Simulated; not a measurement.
The system is AlIr.

```
Ir Al
1.0
     2.99455    0.00000    0.00000
     0.00000    2.99455    0.00000
     0.00000    0.00000    2.99455
Ir Al
1 1
Direct
  0.50000 0.50000 0.50000
  0.00000 0.00000 0.00000
```

The cell comes from a database or a generator and needn't be the stable form of this composition.

| Item | Value |
| --- | --- |
| Program | unnamed code |
| Task | single point |
| Functional | PBEsol |
| Potentials or basis | built-in PAW |
| Cutoff | 420 eV (not typed: the program's choice for these potentials) |
| k mesh | 9 × 9 × 9 |
| Occupations | fermi-dirac, width 0.05 eV |
| Spin | no spin polarisation |

On this cell: pressure -1.5 GPa; largest force zero by symmetry; band gap on the k mesh none (metal or under the smearing width).

The same run follows on a disturbed copy (atoms moved at random, drawn with an rms of 0.05 Å):

```
Ir Al
1.0
     2.99455    0.00000    0.00000
     0.00000    2.99455    0.00000
     0.00000    0.00000    2.99455
Ir Al
1 1
Direct
  0.51315 0.50354 0.48606
  0.01366 0.99960 0.00045
```

**Question.** What changes?

**Answer.** The energy (extrapolated to zero smearing) moves by +3.6 meV/atom; pressure -1.3 GPa; largest force 0.323 eV/Å; band gap on the k mesh none (metal or under the smearing width).

Forces on the atoms (eV/Å):
```
Ir   0.011 -0.086  0.311
Al  -0.011  0.086 -0.311
```

Stress tensor (GPa, compression positive):
```
-1.25  0.00  0.01
 0.00 -1.26 -0.10
 0.01 -0.10 -1.35
```

Caveats: the PAW data sets come from PBE, with cores solved anew for the run's functional, which leaves a small shift of forces and pressure.

Timing: of two timed runs behind this (PBEsol single point; inputs of 2 atoms), the shorter took 1.2 s of wall time and the longer 14 s, on one thread of Intel Xeon at 2.3 GHz. Launch command: `dft run input.yaml --threads 1 --pin off --max-ram 3584MiB --backend cpu --events-out ev --progress --plain --runs-dir out`. The hosts were shared, and the program was a development build.
